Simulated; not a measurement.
The system is BaTiO3.

```
Ba Ti O
1.0
     3.99980    0.00000    0.00000
     0.00000    3.99980    0.00000
     0.00000    0.00000    4.01800
Ba Ti O
1 1 3
Cartesian
  0.0000 0.0000 0.0000
  1.9999 1.9999 1.9688
  0.0000 1.9999 2.0773
  1.9999 0.0000 2.0773
  1.9999 1.9999 0.0763
```

Base run:

```yaml
Program: an electronic-structure code
Functional: PBEsol
Potentials_or_basis: all-electron LAPW, scalar-relativistic
Cutoff: 400 eV (chosen from the basis error)
Basis_error_allowed: 0.002 eV/atom
k_mesh: 7 × 7 × 7
Occupations: fermi-dirac, width 0.05 eV
Spin: no spin polarisation
```

Its results: band gap on the k mesh 1.88 eV, indirect (least direct gap 2.04 eV); pressure -3.8 GPa; largest force 0.359 eV/Å.

Task: After a change of settings the same cell gave: band gap on the k mesh 1.92 eV, indirect (least direct gap 2.08 eV); pressure 2.4 GPa; largest force 0.311 eV/Å. Which change was it?
A. functional from PBEsol to BLYP
B. hubbard terms from none to Ti d U = 8 eV
C. functional from PBEsol to PBE
D. functional from PBEsol to PBE; potentials or basis from all-electron LAPW, scalar-relativistic to all-electron LAPW, non-relativistic

Result: C.

PBE binds less tightly than PBEsol, so the same cell stands under more pressure.

Caveats: spin-orbit coupling is left out, which moves the levels of the heavy elements; the mesh misses the band edges, which the band path finds closer together.

The runs don't all hold the same shells in valence.

Timing: 14 timed runs behind this (inputs of 5 atoms) needed 16 to 34 s of wall time each (median 20 s), on 4 threads of Intel Xeon 6975P-C (Granite Rapids) or Intel Xeon Platinum 8259CL (Skylake/Cascade Lake). Among them: PBEsol band structure, 17 s; BLYP band structure, 19 s; PBE band structure (4 runs), 17 to 29 s each. This isn't a like-for-like benchmark. The hosts were shared, and the program was a development build.
